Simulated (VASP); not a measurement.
Crystal: MgTl.

```
CELL_PARAMETERS angstrom
3.63500 0.00000 0.00000
0.00000 3.63500 0.00000
0.00000 0.00000 3.63500
ATOMIC_POSITIONS crystal
Mg 0.00000 0.00000 0.00000
Tl 0.50000 0.50000 0.50000
```

| Property | Result |
| --- | --- |
| Program | VASP 6.6.1 |
| Task | relaxation of cell and atoms |
| Functional | PBE |
| Potentials or basis | VASP PAW PBE potentials, release 64 (Mg, Tl_d) |
| Cutoff | 600 eV |
| k mesh | 12 × 12 × 12 |
| Occupations | gaussian, width 0.1 eV |
| Spin | no spin polarisation |

At the start: pressure 1.7 GPa; volume 24.02 Å³/atom.

Q: Where does the relaxation end?

A: Over 3 steps the energy falls by 5.7 meV/atom and the volume is 25.12 Å³/atom (+4.6 %); space group Pm-3m (No. 221, to 0.05 Å).

Step by step:
```csv
step,energy change (eV),largest force (eV/Å),pressure (GPa),volume (Å³)
1,0.0000,0.0000,1.70,48.03
2,-0.0109,0.0000,0.29,49.83
3,-0.0113,0.0000,0.01,50.25
```

Final structure:
```
Mg Tl
1.0
     3.69014    0.00000    0.00000
     0.00000    3.69014    0.00000
     0.00000    0.00000    3.69014
Mg Tl
1 1
Cartesian
  0.0000 0.0000 0.0000
  1.8451 1.8451 1.8451
```

Time and hardware: the PBE cell relaxation behind this (2 atoms in its input) took 40 s of wall time on one MPI rank of Intel Xeon 6975P-C (Granite Rapids). Launch command: `mpirun -np 1 vasp_std > vasp.out`. The host was shared with other jobs.
